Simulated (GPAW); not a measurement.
TiP:

```
CELL_PARAMETERS angstrom
4.23391 0.00000 0.00000
-2.11696 3.66667 0.00000
0.00000 0.00000 4.87092
ATOMIC_POSITIONS crystal
Ti 0.33333 0.66667 0.25000
Ti 0.66667 0.33333 0.75000
P 0.66667 0.33333 0.25000
P 0.33333 0.66667 0.75000
```

The cell comes from a database or a generator and needn't be the stable form of this composition.

Base run:

* Program: GPAW 26.7.0
* Functional: PBEsol
* Potentials or basis: PAW data sets generated in the run's folder for this functional
* Cutoff: 600 eV
* Basis: pw
* k mesh: 6 × 6 × 5
* Occupations: fermi-dirac, width 0.05 eV
* Spin: no spin polarisation
* Hubbard terms: Ti d U = 1 eV

Its results: pressure -2.8 GPa.

Problem. After a change of settings the same cell gave: pressure 3.9 GPa. Which change was it?
A. k mesh from 6 × 6 × 5 to 7 × 7 × 6; hubbard terms from Ti d U = 1 eV to none
B. hubbard terms from Ti d U = 1 eV to Ti d U = 8 eV
C. hubbard terms from Ti d U = 1 eV to Ti d U = 3 eV
D. hubbard terms from Ti d U = 1 eV to none

Solution. B.

Caveats: U without spin polarisation on a metal has little footing; the U is typed as a test and isn't derived for this compound.

Not every run made on this cell is shown here.

Wall times with 4 atoms in the input: PBEsol single point, 53 s; PBEsol band structure, 2.1 min; PBEsol+U band structure (6 runs), 2.1 to 2.7 min each. They ran on one thread of Arm Neoverse V2. This isn't a like-for-like benchmark. The hosts were shared with other jobs.
